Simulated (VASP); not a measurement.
CaF2:

```
Ca F
1.0
     3.74957    0.00000    0.00000
     0.00000    3.74957    0.00000
     0.00000    0.00000    3.02289
Ca F
1 2
Direct
  0.00000 0.00000 0.50000
  0.50000 0.00000 0.00000
  0.00000 0.50000 0.00000
```

The cell comes from a database or a generator and needn't be the stable form of this composition.

Program: VASP 6.6.1. Alike in all runs: task single point; level PBE0(alpha); potentials or basis VASP PAW PBE potentials, release 64 (Ca_sv, F); no spin polarisation; cell as given; k mesh 4 × 4 × 5; cutoff (eV) 520; smearing fermi-dirac 0.05 eV.

Task: Order these runs on this cell by their band gap on the k mesh, lowest first.
A. share of exact exchange 0.05
B. share of exact exchange 0.1
C. share of exact exchange 0.15
D. share of exact exchange 0.25
E. share of exact exchange 0.3

Result: A (5.77 eV), B (6.39 eV), C (7.01 eV), D (8.26 eV), E (8.89 eV).

Caveats: an odd mesh through Γ misses points on the zone boundary, where band edges often lie.

Timing: 5 timed runs behind this (PBE0(alpha) single point; inputs of 3 atoms) needed 3.9 to 5.3 min of wall time each (median 4.8 min), on one MPI rank of Intel Xeon 6975P-C (Granite Rapids). Launch command: `mpirun -np 1 vasp_std > vasp.out`. The hosts were shared with other jobs, which can slow a run.
